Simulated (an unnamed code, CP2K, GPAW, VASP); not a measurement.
One calculation of MnPt, 4 ways

```xyz
2
Lattice="2.8300 0.0000 0.0000 0.0000 2.8300 0.0000 0.0000 0.0000 3.6600" Properties=species:S:1:pos:R:3 pbc="T T T"
Pt    1.4150    1.4150    1.8300
Mn    0.0000    0.0000    0.0000
```

Alike in all runs: task band structure; functional LDA; k mesh 9 × 9 × 7; occupations fermi-dirac, width 0.05 eV; collinear spin, ferromagnetic start; no spin-orbit coupling. LDA stands for any of its common fits. Pressure is positive in compression and, in plane waves, holds the error of the finite cutoff.

```csv
program and potentials,plane-wave cutoff (eV),notes,pressure (GPa),net moment per atom (μB)
"CP2K, GTH_POTENTIALS Pt GTH-PADE-q18, Mn GTH-PADE-q15; TZVP-MOLOPT-SR-GTH basis",-,atomic basis; 16.5 valence electrons an atom on average,-12.91,2.10
"VASP, LDA PAW files Mn_pv, Pt, 520 eV",520,11.5 valence electrons an atom on average,-12.03,1.97
"GPAW, the program's PAW data sets (release 1.2.1) made for this functional",600,15.5 valence electrons an atom on average,-11.47,1.98
"unnamed code, all-electron LAPW, scalar-relativistic",-,-,-11.43,2.00
```

The pressure spans -12.91 (CP2K, GTH_POTENTIALS Pt GTH-PADE-q18, Mn GTH-PADE-q15; TZVP-MOLOPT-SR-GTH basis) to -11.43 GPa (unnamed code, all-electron LAPW, scalar-relativistic), with all-electron results at -11.43. The net moment per atom spans 1.97 (VASP, LDA PAW files Mn_pv, Pt, 520 eV) to 2.10 μB (CP2K, GTH_POTENTIALS Pt GTH-PADE-q18, Mn GTH-PADE-q15; TZVP-MOLOPT-SR-GTH basis), with all-electron results at 2.00. The cell lies far from this level's equilibrium. The state is the one that the start led to, which needn't be the lowest. Rows in atomic bases carry the error of their basis and grid, which can be large.

The functional is the same throughout but for its coding, so the spread measures potentials, basis and numerics; runs on potential files found faulty are left out.

Time and hardware:

|  | CP2K | VASP | GPAW | unnamed code |
| --- | --- | --- | --- | --- |
| wall time | - | - | - | 42 s |
| run on | 1 thread | 1 core | 1 thread | 2 threads |
| processor | Intel Xeon Platinum 8488C (Sapphire Rapids) | AMD EPYC 7R43 (Zen 3) | Arm Neoverse V1 | Arm Neoverse V1 |
| launch command | `OMP_NUM_THREADS=1 cp2k.psmp -i mnpt_bands.inp -o mnpt_bands.out` | `mpirun -np 1 vasp_std > vasp.out` | `OMP_NUM_THREADS=1 python run.py` | `dft run input.yaml --threads 2 --pin off --max-ram 6144MiB --backend cpu --events-out ev --progress --plain --runs-dir out` |

Each time is that of a single run on a host shared with other jobs, which can slow it. A run may also have computed things that aren't shown. The unnamed code was a development build.
